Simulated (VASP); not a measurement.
Zr2Ga:

```
Zr Ga
1.0
    -3.35400    3.35400    2.71850
     3.35400   -3.35400    2.71850
     3.35400    3.35400   -2.71850
Zr Ga
4 2
Direct
  0.34570 0.15430 0.50000
  0.84570 0.34570 0.19140
  0.65430 0.84570 0.50000
  0.15430 0.65430 0.80860
  0.25000 0.25000 0.00000
  0.75000 0.75000 0.00000
```

```yaml
Program: VASP 6.6.1
Task: single point
Functional: PBE
Potentials_or_basis: VASP PAW PBE potentials, release 64 (Zr_sv, Ga_d)
Cutoff: 520 eV
k_mesh: 6 × 6 × 6
Occupations: fermi-dirac, width 0.05 eV
Spin: no spin polarisation
```

On this cell: pressure 0.6 GPa; largest force 0.067 eV/Å; band gap on the k mesh none (metal or under the smearing width).

The same run follows on a disturbed copy (atoms moved at random, drawn with an rms of 0.05 Å):

```xyz
6
Lattice="-3.3540 3.3540 2.7185 3.3540 -3.3540 2.7185 3.3540 3.3540 -2.7185" Properties=species:S:1:pos:R:3 pbc="T T T"
Zr    1.0277    2.3652    0.0350
Zr   -1.0227    2.3361    2.7009
Zr    2.3420    1.0988    2.7038
Zr    4.4157    0.9805   -0.0073
Ga   -0.0150   -0.0253    1.3160
Ga    0.0323   -0.0069    4.1083
```

What does the disturbed cell give?

The energy (extrapolated to zero smearing) moves by +12.7 meV/atom; pressure 0.8 GPa; largest force 0.775 eV/Å; band gap on the k mesh none (metal or under the smearing width).

Forces in eV/Å, atoms in the order of the input:
```
Zr   0.067 -0.162 -0.129
Zr   0.144 -0.250  0.108
Zr  -0.409 -0.639 -0.034
Zr  -0.287  0.523 -0.003
Ga   0.383  0.267  0.619
Ga   0.102  0.260 -0.560
```

Stress tensor (GPa, compression positive):
```
 1.10  0.13  0.26
 0.13  0.81 -0.07
 0.26 -0.07  0.63
```

Time and hardware: of two timed runs behind this (PBE single point; inputs of 6 atoms), the shorter took 5 min of wall time and the longer 17 min, on one MPI rank of Intel Xeon Platinum 8488C (Sapphire Rapids). Launch command: `mpirun -np 1 vasp_std > vasp.out`. The hosts were shared, so the times are rough.
